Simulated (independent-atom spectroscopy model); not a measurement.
# Sr₂TiO₄: neutron scattering length density

Material: Sr₂TiO₄, density 5.017 g/cm³ (from a cell in the Crystallography Open Database). Calculated from tabulated bound coherent scattering lengths (real part) and cross sections, with absorption scaled as 1/v; nuclear scattering only.

Wavelength 1.798 Å.

| Property | Result |
| --- | --- |
| Scattering length density | 3.57 × 10⁻⁶ Å⁻² |
| Critical q | 0.0134 Å⁻¹ |
| Absorption coefficient | 0.0910 cm⁻¹ |
| Incoherent coefficient | 0.0315 cm⁻¹ |
| N × coherent cross section (no crystal structure) | 0.324 cm⁻¹ |
| 1/e length, absorption and incoherent | 81.6 mm |
| X-ray scattering length density at Cu Kα (rₑNΣf₁, Henke) | 38.5 × 10⁻⁶ Å⁻² |
